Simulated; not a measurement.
## SiS$_{2}$: a fit and a missing row

SiS$_{2}$, I-42d, a = 5.500 Å, c = 8.608 Å. The structure is a COD entry; whether it is the stable form wasn't checked. The program: PBEsol, PAW, 420 eV, Γ-centred 6×6×6 mesh on 6 atoms, Gaussian smearing 0.02 eV; no spin polarisation. Shape and atoms are relaxed at each volume; pressure is positive in compression.

```tsv
V (Å³/atom)	P (GPa)
20.399	1.82
21.050	0.89
21.701	0.01
22.352	-0.72
23.003	?
```

**Question.** Take V0 = 21.701 Å³/atom, count pressures from its P0 = 0.01 GPa, fit the third-order Birch–Murnaghan form to the other rows, and predict the missing pressure.

**Answer.** With the Eulerian strain f = ½[(V0/V)^(2/3) − 1] and y = (P − P0)/[3f(1 + 2f)^(5/2)], the form is the line y = B0 + 1.5 B0 (B0′ − 4) f. Rows (f, y): 0.02106, 25.84; 0.01026, 27.17; -0.00976, 26.19. Means f = 0.007187, y = 26.400; Σ(Δf)² = 0.0004891, ΣΔfΔy = -0.001844; the slope is their ratio. y = 26.43 − 3.770 f GPa, so B0 = 26.4 GPa and B0′ = 4 + 2 × (-3.770)/(3 × 26.43) = 3.90. At V = 23.003, f = -0.01905, y = 26.502 and P = -1.36 GPa. The run gave -1.31 GPa, so the fit is 0.05 GPa too low, within twice the rms miss on the fitted rows (0.03 GPa). The form still works here, 33 % of the fitted range beyond its end.

Wall time of the runs with 6 atoms in the input, where recorded: PBEsol cell relaxation, 8.1 s on 4 threads of Intel Xeon 6975P-C (Granite Rapids); PBEsol fixed-volume relaxation (4 runs), 20 to 31 s each on 2 threads of Intel Xeon Platinum 8259CL (Skylake/Cascade Lake). Each time covers all that its run computed. The hosts were shared, and the program was a development build.
